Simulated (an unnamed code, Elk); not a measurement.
## Do Elk and the unnamed code agree on Zn (P6_3/mmc)?

```
CELL_PARAMETERS angstrom
2.67000 0.00000 0.00000
-1.33500 2.31229 0.00000
0.00000 0.00000 4.96600
ATOMIC_POSITIONS crystal
Zn 0.33333 0.66667 0.25000
Zn 0.66667 0.33333 0.75000
```

Cell and positions are as listed in the database, not relaxed. Both programs use LDA, scalar-relativistic bands, a 12×12×6 mesh for the density and a 20×20×12 mesh for the levels. Elk 11.2.3 with local patches: APW+lo, RKmax 7.5, extra and conduction local orbitals on the fine mesh. The unnamed code: LAPW with a basis error target of 1 meV/atom.

(1) How do the interband spectra along x compare, as means of ε₂ over windows of 3 eV (independent particles; Gaussian lines of σ = 0.15 eV in the unnamed code, Lorentzian lines of half width 0.19 eV in Elk)?

(2) And the Drude plasma energy along x?

Results:

(1) 

```
window (eV)   Elk  unnamed  unnamed/Elk
     3 to 6  2.56    1.70        0.66
     6 to 9  0.81    0.68        0.84
    9 to 12  0.93    0.92        0.99
   12 to 15  0.64    0.62        0.97
   15 to 18  0.64    0.64        1.01
```

Lorentzian tails move some weight between windows, most of all next to a gap or a strong peak.

(2) Elk's sum at the mesh points (smearing 0.19 eV) gives 8.86 eV, the unnamed code's at the mesh points (smearing 0.027 eV) 12.03 eV, and a sum over the unnamed code's slopes with each state quadratic over its cell 8.16 eV. Sums at mesh points hang on mesh and smearing, so their spread is mostly sampling and not basis.

Known limits: cell far from its zero-pressure volume under this functional; filled d bands lie too high at this level, so their transitions start too early; an audit marked the listed cell as up to 0.3 per cent off later refinements; these sums move with the mesh, by several per cent and more for small sheets.

Wall times with 2 atoms in the input: LDA band structure in the unnamed code, 3.3 min on one thread of Arm Neoverse V2. The hosts were shared, so the times are rough. The unnamed code was a development build.
